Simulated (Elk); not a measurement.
## CuI: computed DOS

```cif
data_structure
_symmetry_space_group_name_H-M 'P4/nmm:1'
_symmetry_Int_Tables_number 129
_cell_length_a 4.0902
_cell_length_b 4.0902
_cell_length_c 6.5515
_cell_angle_alpha 90.000
_cell_angle_beta 90.000
_cell_angle_gamma 90.000
_cell_volume 109.60
loop_
_atom_site_label
_atom_site_type_symbol
_atom_site_symmetry_multiplicity
_atom_site_Wyckoff_symbol
_atom_site_fract_x
_atom_site_fract_y
_atom_site_fract_z
_atom_site_occupancy
Cu1 Cu 2 a 0.50000 0.50000 0.00000 1
I1 I 2 c 0.50000 0.00000 0.25697 1
```

The runs use the primitive cell with vectors (4.090, 0.000, 0.000), (0.000, 4.090, 0.000), (0.000, 0.000, 6.551) Å, to which the k mesh refers.

Symmetry: P4/nmm, No. 129, tetragonal system. Conventional cell: a = 4.090 Å, b = 4.090 Å, c = 6.551 Å, α = 90.00°, β = 90.00°, γ = 90.00°. Cu (site symmetry -4m2) is surrounded by 4 I at 2.65 Å and 4 Cu at 2.89 Å. Around I (site symmetry 4mm) lie 4 Cu at 2.65 Å.

Structure from Materials Project entry mp-22863 (possibly hypothetical), not relaxed further.

Spin–orbit coupling is left out, though it moves levels of the heavy atoms by tenths of an eV or more.

All numbers below come from DFT, PBE, all-electron APW+lo, Dirac cores, scalar-relativistic bands (Elk 11.2.3 with local patches).

Settings: a Γ-centred 7×7×4 k mesh, Fermi–Dirac smearing of 0.0136 eV, R·Kmax = 8 on the mean sphere radius, lmax = 10, no spin polarisation; no run of a second program bears this one out, and levels, gaps and moments can depend on Elk's basis and start.

States per eV and cell, averaged over 0.6 eV, from -6.2 to 5.7 eV, with energies (bin centres) from the valence-band top; empty bins are left out. The partial columns, the largest 4 alone, are parts inside the muffin-tin spheres by angular momentum, or the part between the spheres (interstitial), summed over atoms of an element.

| E (eV) | total | Cu d | interstitial | I p | Cu s |
| --- | --- | --- | --- | --- | --- |
| -6.0 | 0.04 | 0.00 | 0.02 | 0.01 | 0.01 |
| -5.5 | 3.69 | 0.16 | 1.76 | 1.13 | 0.48 |
| -4.9 | 2.36 | 0.14 | 1.12 | 0.76 | 0.24 |
| -4.3 | 3.50 | 0.63 | 1.42 | 1.27 | 0.06 |
| -3.7 | 8.56 | 2.25 | 2.89 | 3.05 | 0.04 |
| -3.1 | 2.60 | 0.72 | 0.82 | 0.94 | 0.01 |
| -2.6 | 2.87 | 2.50 | 0.32 | 0.03 | 0.00 |
| -2.0 | 13.52 | 11.89 | 1.27 | 0.19 | 0.01 |
| -1.4 | 7.87 | 6.68 | 0.72 | 0.35 | 0.02 |
| -0.8 | 7.70 | 5.46 | 1.03 | 1.06 | 0.03 |
| -0.2 | 2.59 | 1.47 | 0.43 | 0.65 | 0.00 |
| 0.3 | 0.04 | 0.02 | 0.01 | 0.01 | 0.00 |
| 2.1 | 0.11 | 0.00 | 0.06 | 0.02 | 0.02 |
| 2.6 | 1.45 | 0.05 | 0.76 | 0.19 | 0.27 |
| 3.2 | 4.47 | 0.23 | 2.25 | 0.63 | 0.86 |
| 3.8 | 2.35 | 0.17 | 1.22 | 0.33 | 0.34 |
| 4.4 | 2.53 | 0.21 | 1.49 | 0.28 | 0.14 |
| 5.0 | 2.03 | 0.12 | 1.28 | 0.13 | 0.06 |
| 5.5 | 2.54 | 0.11 | 1.61 | 0.14 | 0.03 |

(1) Which of the resolved shells contributes most in the top eV of the valence band?

(2) Where is the centre of the filled Cu d states between -15 eV and the top of the filled states?

Answers

(1) Cu d, with 65 % of all states there; I p follows with 19 %.

(2) -1.87 eV from the valence-band top.

Run time: the Elk run behind this (4 atoms in its input) needed 4.4 min of wall time on one thread of Arm Neoverse V1. Launch command: `OMP_NUM_THREADS=1 elk`. The host was shared with other jobs, which can slow a run.
